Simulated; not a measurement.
# MgF2: stress in a strained cell, part 2 of 2

MgF2 is deformed so: equal xx and yy strain of +2 %. What stress and forces result, by LAPW, PAW and all-electron datasets made for the crystal?

DFT LDA; a database cell (COD). «Crystal datasets» are all-electron PAW datasets made for this crystal. The steps go on from the part before.

### 5 All-electron PAW on datasets made for the crystal

Input file input.yaml:

```yaml
crystal:
  lattice:
    - [4.713726, 0.0, 0.0]
    - [0.0, 4.713726, 0.0]
    - [0.0, 0.0, 3.0159]
  atoms:
    - { symbol: Mg, position: [0.0, 0.0, 0.0] }
    - { symbol: Mg, position: [0.5, 0.5, 0.5] }
    - { symbol: F, position: [0.3028, 0.3028, 0.0] }
    - { symbol: F, position: [0.1972, 0.8028, 0.5] }
    - { symbol: F, position: [0.6972, 0.6972, 0.0] }
    - { symbol: F, position: [0.8028, 0.1972, 0.5] }
kpoints:
  mp_grid: { grid: [5, 5, 7] }
scf:
  occupations: { method: fermi_dirac, width: 0.02 }
hamiltonian:
  xc: lda
  pseudopotentials: { kind: all_electron, datasets: crystal }
output:
  forces: true
  stress: true
  eigenvalues: true
  efg: { contact_densities: true }
```

Started as:

```console
$ dft run input.yaml --threads 2 --pin off --max-ram 8192MiB --backend cpu --events-out ev --progress --plain --runs-dir out
```

What it wrote:

```text
hamiltonian.pseudopotentials.datasets: crystal makes datasets for this crystal and solves the spheres of its atoms anew in each pass: cutoff 380.0 eV, the density's 1900.0 eV; for an error of 0.50 meV an atom under PBE, 3.0 meV for the cell; an energy difference from a run of another recipe may be off by several times the error for the cell, under r2SCAN by more, where some 0.1 meV an atom stays at smaller errors; F in spheres of 0.990 Å, 7 of its electrons in bands; Mg in spheres of 1.011 Å, 10 of its electrons in bands
Engine: dft
Pseudopotentials: kind: all_electron
Pseudopotential: Mg, paw, valence charge 10, recommended cutoff 380 eV (normal), Koelling and Harmon's equation, gaussian nucleus
Pseudopotential: F, paw, valence charge 7, recommended cutoff 380 eV (normal), Koelling and Harmon's equation, gaussian nucleus
Functional definition: SPW92
  exchange = slater_x
  correlation = pw_c
Crystal: 6 atoms, lattice volume = 67.011 Å³
Basis set: ecut = 380 eV, 1153 PW (Γ)
Bands: 30, of which v1, the nominal top of the filled ones, is band 24 counted from 1 (23 counted from 0)
Symmetry: 16 space group operations
Space group: P42/mnm (ITA 136), of the structure as read, at distance tolerance 4.1e-5 Å
k-points: 24 of 175
Non-local potential: Mg, projectors of the file, l = 0: 2, l = 1: 2
Non-local potential: F, projectors of the file, l = 0: 2, l = 1: 2
PAW form: soft (Blöchl's): semilocal exchange-correlation on the pseudo side does not see the compensation charge
PAW one-centre angular grid: Mg, 110 points (default); XC on its mesh's 1913 points in the sphere
PAW one-centre angular grid: F, 110 points (default); XC on its mesh's 1927 points in the sphere
Initial density: superposition of atomic densities (neutral atoms: chi_scale 0, normalization atom)
Initial wavefunctions: pseudopotential atomic-orbital guess
Functional: x = slater, c = lda
iter 1 solved again at ethr=1.49e-2 eV; its pass at ethr=1.00e-1 eV (dr2=7.15e0 eV) is discarded
SCF iter   1: F=—  HF=-21687.845984 eV  |F-HF|=—  |Δ(HF+E_count)|=         —  Δρ=1.11e-1  dr2=7.03e0  ethr=1.49e-2  ⟨swp⟩=3.0  Hψ=3664  notcnv=0
preconditioner: auto → Resta (q_TF=auto, 2.581 Å⁻¹)  ε∞=2.6  [insulator: Δε(μ)=8.260 eV  Ē_g=20.382 eV  σ=0.020 eV  W_gap=1.00  n_scr=18 (ndim 8)  ℏωp=25.7 eV  f_vac=0.000  D(μ)=0.00/eV (n_scr^D=0)  ε∞_Penn≈2.6]
iter 2 solved again at ethr=5.84e-4 eV; its pass at ethr=1.46e-2 eV (dr2=2.80e-1 eV) is discarded
SCF iter   2: F=—  HF=-21685.887164 eV  |F-HF|=—  |Δ(HF+E_count)|=    1.96e0  Δρ=2.87e-2  dr2=2.80e-1  ethr=5.84e-4  ⟨swp⟩=3.4  Hψ=3298  notcnv=0  defer=10
SCF iter   3: F=—  HF=-21685.767130 eV  |F-HF|=—  |Δ(HF+E_count)|=   1.20e-1  Δρ=1.53e-2  dr2=1.46e-1  ethr=5.83e-4  ⟨swp⟩=3.3  Hψ=1551  notcnv=0  defer=6
SCF iter   4: F=—  HF=-21685.733027 eV  |F-HF|=—  |Δ(HF+E_count)|=   3.41e-2  Δρ=3.68e-3  dr2=3.36e-3  ethr=3.04e-4  ⟨swp⟩=3.0  Hψ=1718  notcnv=0  defer=8
SCF iter   5: F=—  HF=-21685.743881 eV  |F-HF|=—  |Δ(HF+E_count)|=   1.09e-2  Δρ=5.92e-4  dr2=4.09e-5  ethr=7.00e-6  ⟨swp⟩=3.8  Hψ=2032  notcnv=0  defer=8
SCF iter   6: F=—  HF=-21685.743879 eV  |F-HF|=—  |Δ(HF+E_count)|=   2.15e-6  Δρ=1.62e-4  dr2=9.60e-6  ethr=8.53e-8  ⟨swp⟩=3.2  Hψ=1449  notcnv=0  defer=4
SCF iter   7: F=—  HF=-21685.743878 eV  |F-HF|=—  |Δ(HF+E_count)|=   3.01e-7  Δρ=3.32e-5  dr2=4.27e-7  ethr=2.00e-8  ⟨swp⟩=3.1  Hψ=1465  notcnv=0  defer=3
SCF iter   8: F=-21685.743878 eV  HF=-21685.743878 eV  |F-HF|=1.83e-8  |Δ(HF+E_count)|=   3.67e-7  Δρ=7.06e-6  dr2=3.50e-8  ethr=8.89e-10  ⟨swp⟩=3.1  Hψ=1837  notcnv=0  defer=2
SCF 1 converged in 8 iterations: F = -21685.743891 eV  dr2 = 3.50e-8
  Residual-converged pass: ⟨swp⟩=3.0  Hψ=1537  notcnv=0  max |occ|·‖R‖ = 6.3e-6 eV (tolerance 6.7e-6 eV)  dr2=3.48e-8  dr2_onsite=1.51e-8  max |Δocc| = 0.0e0
SCF converged after 8 iterations
Free energy (F): -21685.743891 eV
Harris-Foulkes:  -21685.743891 eV  (|F-HF|=1.83e-8)
Internal energy: -21685.743891 eV  (E = F + TS)
E sigma→0 (E₀):  -21685.743891 eV
Past the cutoff: the bands carry plane waves up to 1.75 times it, of which those up to 1.5 times it add -0.000966 eV an atom, each by itself; the spheres take 0.000457 eV an atom off the energy for waves past 1.75 times it
By the cutoff:   a pressure is off by up to 0.012 GPa (1.2 times the spheres' own share and the shells' term, over an atom's volume, and 0.004 GPa: a bound that held against runs at twice the plane waves)
Past the cutoffs: a stress includes 0.0077 GPa for waves and charges beyond them, in addition to the slope of what the spheres take
In the spheres:  the bands' charges fall short by 4.0e-7 e at most (sound up to 1e-3)
Fermi energy:    4.924042 eV
--- Per-component energies (eV) ---
  The terms above E_closure are by the made datasets' own strengths, without shells solved beside the bands.
--- Forces (eV/Å), atoms counted from 1 ---
  atom   1  Mg     0.00000000    -0.00000000     0.00000000
  atom   2  Mg     0.00000000     0.00000000     0.00000000
  atom   3  F      0.05872223     0.05872223     0.00000000
  atom   4  F     -0.05872223     0.05872223     0.00000000
  atom   5  F     -0.05872223    -0.05872223     0.00000000
  atom   6  F      0.05872223    -0.05872223     0.00000000
  max |Σ_I F_I| component: 1.39e-17 eV/Å
--- Stress (GPa, compression-positive) ---
       -7.402352       0.000000       0.000000
        0.000000      -7.402352       0.000000
        0.000000       0.000000      -4.410593
  P = ⅓ Tr σ = -6.4051 GPa (-64.051 kbar)
--- PAW observables at the nuclei: V_zz in 10²¹ V/m², potentials from the cell's mean, atoms counted from 1 ---
  atom   1  Mg V_zz =    -0.465074   η = 0.3265   by run symmetry: allowed
            electrostatic potential = -1097.363202 V   contact ρ = 7716.678040 e/Å³
  atom   2  Mg V_zz =    -0.465074   η = 0.3265   by run symmetry: allowed
            electrostatic potential = -1097.363202 V   contact ρ = 7716.678040 e/Å³
  atom   3  F  V_zz =    -5.145432   η = 0.4778   by run symmetry: allowed
            electrostatic potential = -733.161767 V   contact ρ = 3084.278803 e/Å³
  atom   4  F  V_zz =    -5.145432   η = 0.4778   by run symmetry: allowed
            electrostatic potential = -733.161767 V   contact ρ = 3084.278803 e/Å³
  atom   5  F  V_zz =    -5.145432   η = 0.4778   by run symmetry: allowed
            electrostatic potential = -733.161767 V   contact ρ = 3084.278803 e/Å³
  atom   6  F  V_zz =    -5.145432   η = 0.4778   by run symmetry: allowed
            electrostatic potential = -733.161767 V   contact ρ = 3084.278803 e/Å³
--- Band table (eV; the first three rows and the last of 24) ---
  k-point 0: bands = ["-68.4520", "-68.4512", "-35.8946", "-35.8946", "-35.8767", "-35.8765", "-35.8765", "-35.8737", "-18.6918", "-17.8903", "-17.8903", "-17.8116", "-2.5071", "-0.8878", "-0.5476", "-0.5476", "-0.2539", "-0.1537", "0.4471", "0.4471", "0.9123", "1.2589", "1.2589", "1.6071", "8.2399", "13.3588", "13.3588"]
  k-point 1: bands = ["-68.4514", "-68.4507", "-35.8922", "-35.8922", "-35.8860", "-35.8834", "-35.8761", "-35.8761", "-18.6131", "-17.8757", "-17.8757", "-17.8148", "-2.3712", "-0.7458", "-0.4796", "-0.4796", "-0.3771", "-0.3217", "0.2447", "0.2447", "0.5120", "1.1950", "1.1950", "1.5157", "8.8536", "13.8193", "13.8193"]
  k-point 2: bands = ["-68.4501", "-68.4496", "-35.9069", "-35.9052", "-35.8864", "-35.8864", "-35.8757", "-35.8757", "-18.4085", "-17.8477", "-17.8424", "-17.8424", "-2.0123", "-0.8035", "-0.5970", "-0.4063", "-0.4063", "-0.3520", "-0.2292", "-0.0621", "-0.0621", "1.0163", "1.0163", "1.2348", "10.3157", "14.9016", "14.9016"]
  k-point 23: bands = ["-68.4488", "-68.4488", "-35.9233", "-35.9230", "-35.8808", "-35.8804", "-35.8765", "-35.8765", "-18.0277", "-18.0033", "-17.8559", "-17.8510", "-2.0594", "-2.0057", "-1.3066", "-1.3012", "-0.2331", "0.0693", "0.1334", "0.3631", "0.9036", "0.9618", "1.0507", "1.0924", "13.4976", "14.1638", "14.3626"]
```

It took 5.3 s on 2 threads of Arm Neoverse V2, shared host; peak memory 0.58 GiB.

This run gives: pressure -6.41 GPa; gap on the k mesh 6.63 eV (an odd mesh misses the zone boundary); largest force 0.083 eV/Å; Vzz Mg1 -0.47 (η = 0.33), F3 -5.15 (η = 0.48) (10²¹ V/m²).

### 6 Side by side

Stress (GPa, compression positive):

```csv
method,xx,yy,zz,yz,xz,xy
LAPW,-7.40,-7.40,-4.41,0.00,0.00,0.00
PAW,-7.52,-7.52,-4.56,0.00,0.00,0.00
crystal datasets,-7.40,-7.40,-4.41,0.00,0.00,0.00
```

Forces (eV/Å):

```csv
atom,LAPW x,LAPW y,LAPW z,PAW x,PAW y,PAW z,crystal datasets x,crystal datasets y,crystal datasets z
Mg1,0.000,0.000,0.000,0.000,0.000,0.000,0.000,0.000,0.000
Mg2,0.000,0.000,0.000,0.000,0.000,0.000,0.000,0.000,0.000
F3,0.059,0.059,0.000,0.061,0.061,0.000,0.059,0.059,0.000
F4,-0.059,0.059,0.000,-0.061,0.061,0.000,-0.059,0.059,0.000
F5,-0.059,-0.059,0.000,-0.061,-0.061,0.000,-0.059,-0.059,0.000
F6,0.059,-0.059,0.000,0.061,-0.061,0.000,0.059,-0.059,0.000
```

| method | pressure (GPa) | gap on the k mesh (eV) | largest force (eV/Å) | Vzz Mg1 (10²¹ V/m²) | Vzz F3 (10²¹ V/m²) | SCF cycles, all passes |
| --- | --- | --- | --- | --- | --- | --- |
| LAPW | -6.40 | 6.63 | 0.083 | – | – | 7 |
| PAW | -6.53 | 6.65 | 0.086 | -0.43 | -5.20 | 6 |
| crystal datasets | -6.41 | 6.63 | 0.083 | -0.47 | -5.15 | 8 |

### 7 Results

The summary covers parts 1 to 2.

```
                                 quantity                                              value
                                 pressure  LAPW -6.40, PAW -6.53, crystal datasets -6.41 GPa
largest shear or deviatoric stress (LAPW)                                           2.00 GPa
```

What this shows: The largest part of the stress beyond the pressure is 2.00 GPa in size, in the zz component; the atoms are carried along and not relaxed. No run of the undeformed cell stands beside it, so the pressure holds what the given cell had before the change. PAW: stress within 0.15 GPa of LAPW, forces within 2 meV/Å. Crystal datasets: stress within 0.01 GPa of LAPW, forces within 1 meV/Å.
